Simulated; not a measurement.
# MnSe (P6_3/mmc): equation of state

The task here is to estimate one member of a computed series from the others.

Computed with an electronic-structure code (DFT PBE, scalar-relativistic, plane waves, PAW, unless a step's input says otherwise).

Spin polarisation is switched off on purpose; where the compound carries moments, volume, stiffness and gap are then not the real material's.

## The structure to begin with

It takes space group P6_3/mmc (No. 194, hexagonal). The conventional cell has a = 3.765 Å, b = 3.765 Å, c = 4.828 Å, α = 90.00°, β = 90.00°, γ = 120.00°. Mn (site symmetry -3m) has 2 Mn at 2.41 Å and 6 Se at 2.49 Å as nearest neighbours. Se (site symmetry -6m2) is surrounded by 6 Mn at 2.49 Å.

As a file:

```
Mn Se
1.0
     3.76505    0.00000    0.00000
    -1.88253    3.26063    0.00000
     0.00000    0.00000    4.82768
Mn Se
2 2
Direct
  0.00000 0.00000 0.00000
  0.00000 0.00000 0.50000
  0.66667 0.33333 0.25000
  0.33333 0.66667 0.75000
```

An earlier run at PBE left this cell at 14.817 Å³/atom and -0.03 GPa (10×10×8 mesh).

Volume factors to run: 0.980, 1.020, 0.960, 1.040.

Set-up of the first run:

Contents of input.yaml:

```yaml
crystal:
  lattice:
    - [3.7397832708, 0.0, 0.0]
    - [-1.8698916354, 3.2387473171, 0.0]
    - [0.0, 0.0, 4.7952782713]
  atoms:
    - { symbol: Mn, position: [0.0, 0.0, 0.0] }
    - { symbol: Mn, position: [0.0, 0.0, 0.5] }
    - { symbol: Se, position: [0.6666666667, 0.3333333333, 0.25] }
    - { symbol: Se, position: [0.3333333333, 0.6666666667, 0.75] }
basis:
  ecutwfc: 420
  ecutrho_ratio: 4
kpoints:
  mp_grid: { grid: [10, 10, 8] }
hamiltonian:
  xc: pbe
scf:
  occupations: { method: gaussian, width: 0.05 }
output:
  forces: true
  stress: true
  eigenvalues: true
relax:
  f_tol: 0.01
  max_steps: 40
  cell: { stress_tol: 0.1, fix: [volume] }
```

Command:

```sh
$ dft run input.yaml --threads 1 --pin off --max-ram 2560MiB --backend cpu --events-out ev --progress --plain --runs-dir out
```

Steps of the session up to this table: Scaling the volume by 0.980; Volume × 1.020; At 0.960 of the relaxed volume; At 1.040 of the relaxed volume.

One of the session's tables, all rows but one given; the rest of the session is left out.

It belongs to the step «Energy and pressure against volume». 

| volume (Å³/atom) | energy (meV/atom) | pressure (GPa) |
| --- | --- | --- |
| 14.224 | 11.27 | 6.39 |
| 14.520 | 2.67 | 3.00 |
| 14.817 | 0.00 | -0.03 |
| 15.113 | ? | ? |
| 15.409 | 9.96 | -5.15 |

Q: Estimate the row for volume (Å³/atom) = 15.113 from the others.

Worked estimate for «energy (meV/atom)». A straight line through the neighbours (14.817, 0.00) and (15.409, 9.96) gives 0.00 + (9.96 − 0.00) × (15.113 − 14.817) / (15.409 − 14.817) = 4.98; a parabola fitted to 3 rows on both sides gives 2.44.

**Answer.** energy (meV/atom): 2.62; pressure (GPa): -2.75. In «energy (meV/atom)» the line misses by +2.36 and the parabola by -0.18.

Cost: 5 of the runs behind this (inputs of 4 atoms) needed 22 to 66 s of wall time each (median 32 s), on one thread of Intel Xeon Platinum 8259CL (Skylake/Cascade Lake). The hosts were shared with other jobs. The program was a development build.
